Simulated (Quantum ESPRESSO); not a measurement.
# Zr (Im-3m) in Quantum ESPRESSO: a series of runs, part 3 of 3

Quantum ESPRESSO 7.5.

## (5) Phonons, PBE, target pressure 10 GPa, at which the enthalpy is minimised

pw.in reads:

```
&CONTROL
  calculation = 'scf'
  prefix = 'pwscf'
  outdir = './tmp'
  pseudo_dir = './pseudo'
  tprnfor = .true.
  tstress = .true.
  disk_io = 'low'
/
&SYSTEM
  ibrav = 0
  nat = 1
  ntyp = 1
  ecutwfc = 45
  ecutrho = 360
  nbnd = 12
  occupations = 'smearing'
  smearing = 'mv'
  degauss = 0.01469973
/
&ELECTRONS
  conv_thr = 2d-10
  electron_maxstep = 120
  mixing_beta = 0.5
/
ATOMIC_SPECIES
Zr    91.2240 zr_pbe_v1.uspp.F.UPF
CELL_PARAMETERS angstrom
  -1.8100000000    1.8100000000    1.8100000000
   1.8100000000   -1.8100000000    1.8100000000
   1.8100000000    1.8100000000   -1.8100000000
ATOMIC_POSITIONS angstrom
Zr     0.0000000000    0.0000000000    0.0000000000
K_POINTS automatic
10 10 10 0 0 0
```

relax.in reads:

```
&CONTROL
  calculation = 'vc-relax'
  prefix = 'pwscf'
  outdir = './tmp'
  pseudo_dir = './pseudo'
  tprnfor = .true.
  tstress = .true.
  disk_io = 'low'
  nstep = 40
  forc_conv_thr = 0.0001
  etot_conv_thr = 1d-06
/
&SYSTEM
  ibrav = 0
  nat = 1
  ntyp = 1
  ecutwfc = 45
  ecutrho = 360
  nbnd = 12
  occupations = 'smearing'
  smearing = 'mv'
  degauss = 0.01469973
/
&ELECTRONS
  conv_thr = 2d-10
  electron_maxstep = 120
  mixing_beta = 0.5
/
&IONS
  ion_dynamics = 'bfgs'
/
&CELL
  cell_dynamics = 'bfgs'
  press = 100
  press_conv_thr = 0.2
/
ATOMIC_SPECIES
Zr    91.2240 zr_pbe_v1.uspp.F.UPF
CELL_PARAMETERS angstrom
  -1.8100000000    1.8100000000    1.8100000000
   1.8100000000   -1.8100000000    1.8100000000
   1.8100000000    1.8100000000   -1.8100000000
ATOMIC_POSITIONS angstrom
Zr     0.0000000000    0.0000000000    0.0000000000
K_POINTS automatic
10 10 10 0 0 0
```

scf2.in reads:

```
&CONTROL
  calculation = 'scf'
  prefix = 'pwscf'
  outdir = './tmp'
  pseudo_dir = './pseudo'
  tprnfor = .true.
  tstress = .true.
  disk_io = 'low'
/
&SYSTEM
  ibrav = 0
  nat = 1
  ntyp = 1
  ecutwfc = 45
  ecutrho = 360
  nbnd = 12
  occupations = 'smearing'
  smearing = 'mv'
  degauss = 0.01469973
/
&ELECTRONS
  conv_thr = 1d-13
  electron_maxstep = 120
  mixing_beta = 0.5
  startingpot = 'file'
  startingwfc = 'file'
/
ATOMIC_SPECIES
Zr    91.2240 zr_pbe_v1.uspp.F.UPF
CELL_PARAMETERS angstrom
  -1.7274728668    1.7274728668    1.7274728668
   1.7274728668   -1.7274728668    1.7274728668
   1.7274728668    1.7274728668   -1.7274728668
ATOMIC_POSITIONS angstrom
Zr     0.0000000000    0.0000000000    0.0000000000
K_POINTS automatic
10 10 10 0 0 0
```

ph.in reads:

```
phonons of Zr
&INPUTPH
  prefix = 'pwscf'
  outdir = './tmp'
  tr2_ph = 1d-18
  fildyn = 'dyn'
  niter_ph = 90
  alpha_mix(1) = 0.4
/
0.4330127019 0.4330127019 0.4330127019
```

Potentials or basis: GBRV 1.5 PBE.

The run is started by

```bash
$ OMP_NUM_THREADS=1 pw.x -in pw.in > pw.out
$ OMP_NUM_THREADS=1 pw.x -in relax.in > relax.out
$ OMP_NUM_THREADS=1 pw.x -in scf2.in > scf2.out
$ OMP_NUM_THREADS=1 ph.x -in ph.in > ph.out
```

pw.out:

```text
This program is part of the open-source Quantum ESPRESSO suite
     for quantum simulation of materials; please cite
         "P. Giannozzi et al., J. Phys.:Condens. Matter 21 395502 (2009);
         "P. Giannozzi et al., J. Phys.:Condens. Matter 29 465901 (2017);
         "P. Giannozzi et al., J. Chem. Phys. 152 154105 (2020);
     in publications or presentations arising from this work. More details at

     Message from routine setup:
     using ibrav=0 with symmetry is DISCOURAGED, use correct ibrav instead

     G-vector sticks info
     --------------------
     sticks:   dense  smooth     PW     G-vecs:    dense   smooth      PW
     Sum         941     471    173                18533     6531    1505

     Using Slab Decomposition

     bravais-lattice index     =            0
     lattice parameter (alat)  =       5.9243  a.u.
     unit-cell volume          =     160.0635 (a.u.)^3
     number of atoms/cell      =            1
     number of atomic types    =            1
     number of electrons       =        12.00
     number of Kohn-Sham states=           12
     kinetic-energy cutoff     =      45.0000  Ry
     charge density cutoff     =     360.0000  Ry
     scf convergence threshold =      2.0E-10
     mixing beta               =       0.5000
     number of iterations used =            8  plain     mixing
     Exchange-correlation= SLA  PW   PBE  PBE
                           (   1   4   3   4   0   0   0)

[... 85 lines left out ...]
        k(   47) = (  -0.8660254  -0.8660254  -0.8660254), wk =   0.0020000

     Dense  grid:    18533 G-vectors     FFT dimensions: (  36,  36,  36)

     Smooth grid:     6531 G-vectors     FFT dimensions: (  25,  25,  25)

     Initial potential from superposition of free atoms

     starting charge      11.9979, renormalised to      12.0000

     negative rho (up, down):  5.985E-02 0.000E+00
     Starting wfcs are   13 randomized atomic wfcs

     Self-consistent Calculation

     iteration #  1     ecut=    45.00 Ry     beta= 0.50
     Davidson diagonalization with overlap
     ethr =  1.00E-02,  avg # of iterations =  3.7

     Threshold (ethr) on eigenvalues was too large:
     Diagonalizing with lowered threshold

     Davidson diagonalization with overlap
     ethr =  1.02E-04,  avg # of iterations =  2.6

     negative rho (up, down):  5.996E-02 0.000E+00
[... 58 lines left out ...]
     iteration #  8     ecut=    45.00 Ry     beta= 0.50
     Davidson diagonalization with overlap
     ethr =  1.72E-12,  avg # of iterations =  2.0

     negative rho (up, down):  6.045E-02 0.000E+00

     End of self-consistent calculation

          k = 0.0000 0.0000 0.0000 (   791 PWs)   bands (ev):

   -34.9550 -12.4997 -12.4997 -12.4997   8.2426  14.6906  14.6906  14.6906
    17.1098  17.1098  25.8848  25.8848
[... 228 lines left out ...]
   -34.7151 -13.1259 -13.1259 -13.1259  11.1222  11.1222  19.0901  19.0901
    19.0901  20.8316  20.8316  20.8316

     the Fermi energy is    13.5953 ev

!    total energy              =     -99.14643668 Ry
     estimated scf accuracy    <          1.8E-11 Ry
     smearing contrib. (-TS)   =       0.00018812 Ry
     internal energy E=F+TS    =     -99.14662479 Ry

     The total energy is F=E-TS. E is the sum of the following terms:
     one-electron contribution =     -18.59440346 Ry
     hartree contribution      =      13.81499240 Ry
     xc contribution           =     -17.76082849 Ry
     ewald contribution        =     -76.60638524 Ry

     convergence has been achieved in   8 iterations

     negative rho (up, down):  6.045E-02 0.000E+00

     Forces acting on atoms (cartesian axes, Ry/au):

     atom    1 type  1   force =     0.00000000    0.00000000    0.00000000

     Total force =     0.000000     Total SCF correction =     0.000000

     Computing stress (Cartesian axis) and pressure

     negative rho (up, down):  6.045E-02 0.000E+00
          total   stress  (Ry/bohr**3)                   (kbar)     P=      -36.29
  -0.00024667   0.00000000   0.00000000          -36.29        0.00        0.00
   0.00000000  -0.00024667   0.00000000            0.00      -36.29        0.00
   0.00000000   0.00000000  -0.00024667            0.00        0.00      -36.29

=------------------------------------------------------------------------------=
   JOB DONE.
=------------------------------------------------------------------------------=
```

scf2.out:

```text
This program is part of the open-source Quantum ESPRESSO suite
     for quantum simulation of materials; please cite
         "P. Giannozzi et al., J. Phys.:Condens. Matter 21 395502 (2009);
         "P. Giannozzi et al., J. Phys.:Condens. Matter 29 465901 (2017);
         "P. Giannozzi et al., J. Chem. Phys. 152 154105 (2020);
[... 411 lines left out ...]
   0.00000000   0.00067955   0.00000000            0.00       99.97        0.00
   0.00000000   0.00000000   0.00067955            0.00        0.00       99.97

=------------------------------------------------------------------------------=
   JOB DONE.
=------------------------------------------------------------------------------=
```

It took 1.8 min on 1 thread of Arm Neoverse V1, shared host; peak memory 0.1 GiB.

Results:

| Property | Result |
| --- | --- |
| Free energy | -1348.9072 eV |
| Relaxed volume | 20.62 Å³/atom |
| Relaxed cell | a = 2.992 Å, b = 2.992 Å, c = 2.992 Å, α = 109.47°, β = 109.47°, γ = 109.47° |
| Space group after relaxing (to 0.05 Å) | Im-3m (No. 229) |
| Pressure after relaxing | 10.0 GPa |
| Band gap on the k mesh | none (metal or under the smearing width) |
| Highest phonon frequency at the q point run | 94 cm⁻¹ |

Step by step:
| step | energy change (eV) | largest force (eV/Å) | pressure (GPa) | volume (Å³) |
| --- | --- | --- | --- | --- |
| 1 | 0.0000 | 0.0000 | -3.63 | 23.72 |
| 2 | -0.0074 | 0.0000 | 2.45 | 22.11 |
| 3 | 0.0640 | 0.0000 | 11.37 | 20.39 |
| 4 | 0.0477 | 0.0000 | 9.90 | 20.64 |
| 5 | 0.0487 | 0.0000 | 10.00 | 20.62 |

Final structure:
```cif
data_structure
_symmetry_space_group_name_H-M 'P 1'
_symmetry_Int_Tables_number 1
_cell_length_a 2.9921
_cell_length_b 2.9921
_cell_length_c 2.9921
_cell_angle_alpha 109.471
_cell_angle_beta 109.471
_cell_angle_gamma 109.471
_cell_volume 20.62
loop_
_atom_site_label
_atom_site_type_symbol
_atom_site_fract_x
_atom_site_fract_y
_atom_site_fract_z
_atom_site_occupancy
Zr1 Zr 0.00000 0.00000 0.00000 1
```

Phonon frequencies in cm⁻¹ (negative: imaginary):
| q point | frequencies |
| --- | --- |
| (0.250, 0.250, 0.250) | 94 94 94 |

Phonon modes at q = (0.250, 0.250, 0.250) in reciprocal lattice units:
```tsv
mode	symmetry	cm⁻¹
1	T_2	94
2	T_2	94
3	T_2	94
```

Caveat: the mesh is thin for the phonons of a metal; the cell is more than 3 GPa from zero pressure, which shifts response properties; the q point doesn't lie on the k mesh, which can shift a metal's frequencies strongly unless the mesh is converged.

## (6) Summary

```csv
level,cell,k mesh,gap on the mesh (eV),pressure (GPa)
WC,relaxed,8 × 8 × 8,none,0.0
vdW-DF-cx,relaxed,8 × 8 × 8,none,0.0
PBE,relaxed,10 × 10 × 10,none,0.0
PBE,relaxed to 10 GPa,10 × 10 × 10,none,10.0
```

Alike in all rows: task phonons; potentials or basis GBRV 1.5 PBE; no spin polarisation; cutoff (eV) 612; smearing cold 0.2 eV.

Caveats: the mesh is thin for the phonons of a metal (some runs); the potentials were made for another functional, which shifts forces and pressure (some runs); some modes are imaginary (some runs); the q point doesn't lie on the k mesh, which can shift a metal's frequencies strongly unless the mesh is converged (some runs); the cell is more than 3 GPa from zero pressure, which shifts response properties (some runs).

Absolute energies hang on the potentials; compare differences alone.
